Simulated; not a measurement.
# Relaxation: SrCd$_{2}$Sb$_{2}$

The input file (plane waves):

```yaml
crystal:
  lattice:
    - [2.376175, 4.115652, 0.0]
    - [-2.376175, 4.115652, 0.0]
    - [0.0, 0.0, 7.894008]
  atoms:
    - { symbol: Sr, position: [0.0, 0.0, 0.0] }
    - { symbol: Cd, position: [0.3333, 0.3334, 0.6308] }
    - { symbol: Cd, position: [0.6667, 0.6666, 0.3692] }
    - { symbol: Sb, position: [0.3333, 0.3334, 0.2508] }
    - { symbol: Sb, position: [0.6667, 0.6666, 0.7492] }
  symmetry: { tolerance: 0.0003 }
kpoints:
  mp_grid: { grid: [8, 8, 5], shift: [0, 0, 0] }
magnetization:
  spin_polarized: false
scf:
  occupations: { method: fermi_dirac }
  lower_state_search: "off"
hamiltonian:
  pseudopotentials: { kind: paw }
  xc: pbe
basis:
  ecutwfc: 420
  fft_grid_basis: typed
relax:
  max_steps: 60
output:
  forces: true
  stress: true
  eigenvalues: true
  bader: true
  populations: true
  elf: true
  write_potential: true
  volumetric_format: npy
  dos:
    e_range: [-12, 8]
    de: 0.05
    projected: { site_lists: { Cd: [Cd], Sb: [Sb], Sr: [Sr] } }
  write_density: true
checkpoint:
  read: saved_state
```

Launch command:

```bash
dft run input.yaml --threads 2 --pin off --max-ram 3584MiB --backend cpu --events-out ev --progress --plain --runs-dir out
```

Origin of the cell: a database entry, scaled a little.

The smearing width isn't typed, so it takes its default of 0.1 eV.

The saved state is a converged single point of the same cell.

Steps:

```tsv
step	ΔF (meV/atom)	max force component (eV/Å)	SCF iterations	step was
1	0.0	0.061	7	accepted
2	0.0	0.049	5	accepted
3	-0.1	0.001	5	accepted
4	-0.1	0.001	2	accepted
```

Step 1, with forces in eV/Å:

```xyz
5
Lattice="2.376 4.116 0.000 -2.376 4.116 0.000 0.000 0.000 7.894" Properties=species:S:1:pos:R:3:forces:R:3 pbc="T T T" step=1
Sr    0.000    0.000    0.000    0.000    0.000    0.000
Cd    0.000    2.744    4.980    0.000    0.000    0.017
Cd    0.000    5.488    2.914    0.000    0.000   -0.017
Sb    0.000    2.744    1.980    0.000    0.000   -0.061
Sb    0.000    5.488    5.914    0.000    0.000    0.061
```

Step 2, with forces in eV/Å:

```xyz
5
Lattice="2.376 4.116 0.000 -2.376 4.116 0.000 0.000 0.000 7.894" Properties=species:S:1:pos:R:3:forces:R:3 pbc="T T T" step=2
Sr    0.000    0.000    0.000    0.000    0.000    0.000
Cd    0.000    2.744    4.983    0.000    0.000   -0.010
Cd    0.000    5.488    2.911    0.000    0.000    0.010
Sb    0.000    2.744    1.962    0.000    0.000    0.049
Sb    0.000    5.488    5.932    0.000    0.000   -0.049
```

Step 4, with forces in eV/Å:

```xyz
5
Lattice="2.376 4.116 0.000 -2.376 4.116 0.000 0.000 0.000 7.894" Properties=species:S:1:pos:R:3:forces:R:3 pbc="T T T" step=4
Sr    0.000    0.000    0.000    0.000    0.000    0.000
Cd    0.000    2.744    4.982    0.000    0.000    0.001
Cd    0.000    5.488    2.912    0.000    0.000   -0.001
Sb    0.000    2.744    1.970    0.000    0.000    0.000
Sb    0.000    5.488    5.924    0.000    0.000    0.000
```

| Item | Value |
| --- | --- |
| Free energy lowered by | 0.1 meV/atom |
| Final pressure | 0.70 GPa |
| Relaxation steps listed | 4 |

Caveats: no spin-orbit coupling, though heavy elements are present; the SCF threshold is looser than advised for a stress; the relaxation held the start's symmetry, so the end may be a saddle point.

The run took 62 s of wall time on 2 CPU thread(s) of a shared host, from a saved density.
